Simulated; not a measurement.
Input of a run:

File input:

```
crystal:
  lattice:
    - [0.0, 2.7342916492, 2.7342916492]
    - [2.7342916492, 0.0, 2.7342916492]
    - [2.7342916492, 2.7342916492, 0.0]
  atoms:
    - { symbol: Se, position: [0.5, 0.5, 0.5] }
    - { symbol: Mn, position: [0.0, 0.0, 0.0], spin: 4.0 }
hamiltonian:
  xc: hse06
  pseudopotentials: { kind: paw }
magnetization:
  spin_polarized: true
kpoints:
  mp_grid: { grid: [6, 6, 6] }
  band_path:
    path:
      - [[0.0, 0.0, 0.0], [0.5, 0.0, 0.5], [0.5, 0.25, 0.75], [0.375, 0.375, 0.75], [0.0, 0.0, 0.0], [0.5, 0.5, 0.5], [0.625, 0.25, 0.625], [0.5, 0.25, 0.75], [0.5, 0.5, 0.5], [0.375, 0.375, 0.75]]
      - [[0.625, 0.25, 0.625], [0.5, 0.0, 0.5]]
    npoints: 4
scf:
  occupations: { method: fermi_dirac, width: 0.05 }
  n_extra_bands: 6
output:
  forces: true
  stress: true
  eigenvalues: true
  fatbands: false
  write_density: true
  write_potential: true
  elf: true
  volumetric_format: npy
```

Q: What does it give for the band gap on the k mesh?

A: 0.99 eV, indirect (least direct gap 2.99 eV).

Q: Predict the pressure.

A: 0.9 GPa.

Q: Predict the site moments.

A: Se +0.12; Mn +4.58 μB.

Q: What does it give for the net moment?

A: 5.00 μB per cell.

Levels at the corners of the path, in eV from the valence-band top:
Spin up:
```tsv
point	band 14	band 15	band 16	band 17	band 18	band 19	band 20	band 21	band 22
Γ	-5.23	-5.23	-1.32	-1.32	-1.32	2.00	9.22	9.22	9.22
X	-4.81	-4.81	-4.40	-3.23	-3.23	1.05	5.66	11.72	12.53
W	-4.81	-4.56	-4.01	-4.01	-3.08	4.70	7.00	8.16	8.16
K	-4.86	-4.84	-4.27	-3.81	-1.95	2.79	7.02	9.68	9.86
Γ	-5.23	-5.23	-1.32	-1.32	-1.32	2.00	9.22	9.22	9.22
L	-4.91	-4.91	-4.29	0.00	0.00	3.39	5.94	5.94	9.14
U	-4.86	-4.84	-4.27	-3.81	-1.95	2.79	7.02	9.68	9.86
W	-4.81	-4.56	-4.01	-4.01	-3.08	4.70	7.00	8.16	8.16
L	-4.91	-4.91	-4.29	0.00	0.00	3.39	5.94	5.94	9.14
K	-4.86	-4.84	-4.27	-3.81	-1.95	2.79	7.02	9.68	9.86
U	-4.86	-4.84	-4.27	-3.81	-1.95	2.79	7.02	9.68	9.86
X	-4.81	-4.81	-4.40	-3.23	-3.23	1.05	5.66	11.72	12.53
```
Spin down:
```csv
point,band 9,band 10,band 11,band 12,band 13,band 14,band 15,band 16,band 17,band 18
Γ,-48.48,-15.18,-1.03,-1.03,-1.03,2.45,2.45,2.45,2.45,2.45
X,-48.48,-13.74,-5.51,-2.86,-2.86,0.99,2.58,2.98,3.98,3.98
W,-48.48,-13.67,-4.56,-4.56,-3.83,2.92,3.22,3.22,3.70,3.98
K,-48.48,-13.70,-5.02,-4.56,-2.87,2.12,3.43,3.75,3.81,3.94
Γ,-48.48,-15.18,-1.03,-1.03,-1.03,2.45,2.45,2.45,2.45,2.45
L,-48.48,-13.94,-6.33,-2.66,-2.66,3.66,3.66,3.74,3.99,5.47
U,-48.48,-13.70,-5.02,-4.56,-2.87,2.12,3.43,3.75,3.81,3.94
W,-48.48,-13.67,-4.56,-4.56,-3.83,2.92,3.22,3.22,3.70,3.98
L,-48.48,-13.94,-6.33,-2.66,-2.66,3.66,3.66,3.74,3.99,5.47
K,-48.48,-13.70,-5.02,-4.56,-2.87,2.12,3.43,3.75,3.81,3.94
U,-48.48,-13.70,-5.02,-4.56,-2.87,2.12,3.43,3.75,3.81,3.94
X,-48.48,-13.74,-5.51,-2.86,-2.86,0.99,2.58,2.98,3.98,3.98
```

Caveat: the magnetic or orbital state may not be the lowest; a cell with one magnetic atom can't hold antiferromagnetic order, which such compounds often take; the PAW data sets come from PBE, with cores solved anew for the run's functional, which leaves a small shift of forces and pressure; the thresholds are loose for stress.

Time and hardware: the HSE06 band structure behind this (2 atoms in its input) needed 2.3 min of wall time on one NVIDIA H100 GPU, with 2 threads of AMD EPYC 7R13 (Zen 3). The host was shared, so the time is rough. The program was a development build.
